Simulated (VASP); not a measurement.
Set up this calculation in VASP 6.6.1, as the native input.

- Task: relaxation of cell and atoms
- Functional: AM05
- Potentials or basis: VASP PAW PBE potentials, release 64 (Zr_sv, Ge_d, Te)
- Cutoff: 600 eV
- k mesh: 10 × 10 × 6
- Occupations: methfessel-paxton, width 0.1 eV
- Spin: no spin polarisation
- Further INCAR settings: ALGO = Normal; EDIFF = 1e-06; IBRION = 2; EDIFFG = -0.01; NSW = 90; ISIF = 3

The structure of ZrGeTe lies in POSCAR:

```
ZrGeTe
1.0
    3.8660000000      0.0000000000      0.0000000000
    0.0000000000      3.8660000000      0.0000000000
    0.0000000000      0.0000000000      8.5990000000
Zr Ge Te
2 2 2
Direct
    0.0000000000      0.5000000000      0.2490000000
    0.5000000000      0.0000000000      0.7510000000
    0.0000000000      0.0000000000      0.0000000000
    0.5000000000      0.5000000000      0.0000000000
    0.0000000000      0.5000000000      0.6280000000
    0.5000000000      0.0000000000      0.3720000000
```

These files were run (other wordings do the same):

INCAR

```
SYSTEM = ZrGeTe
  PREC = Accurate
  ENCUT = 600
  EDIFF = 1E-6
  ISMEAR = 1
  SIGMA = 0.1
  LREAL = .False.
  LASPH = .True.
  NELM = 80
  ALGO = Normal
  ISIF = 3
  LWAVE = .False.
  LCHARG = .False.
  GGA = AM
  IBRION = 2
  NSW = 90
  EDIFFG = -0.01
  KPAR = 2
```

KPOINTS

```
Automatic mesh
0
Gamma
  10 10 6
  0 0 0
```

Potentials or basis: VASP PAW PBE potentials, release 64 (Zr_sv, Ge_d, Te).

The run is started by

```console
$ cat potpaw_PBE.64/Zr_sv/POTCAR potpaw_PBE.64/Ge_d/POTCAR potpaw_PBE.64/Te/POTCAR > POTCAR
$ mpirun -np 2 vasp_std > vasp.out
```

It gave:

The relaxed volume is 20.99 Å³/atom and the relaxed cell is a = 3.832 Å, b = 3.832 Å, c = 8.575 Å, α = 90.00°, β = 90.00°, γ = 90.00°. The space group after relaxing (to 0.05 Å) is P4/nmm (No. 129), the energy gained by relaxing is 7.7 meV/atom and the ionic steps are 13. The pressure after relaxing is 0.0 GPa, the largest force after relaxing is 0.004 eV/Å and the band gap on the k mesh is none (metal or under the smearing width).

Caveat: the PAW data sets were made with another functional, which shifts forces and pressure a little.

Wall time 30 min on 2 MPI ranks on Intel(R) Xeon(R) Platinum 8488C (Sapphire Rapids), on a shared host, peak memory 0.59 GiB a rank.
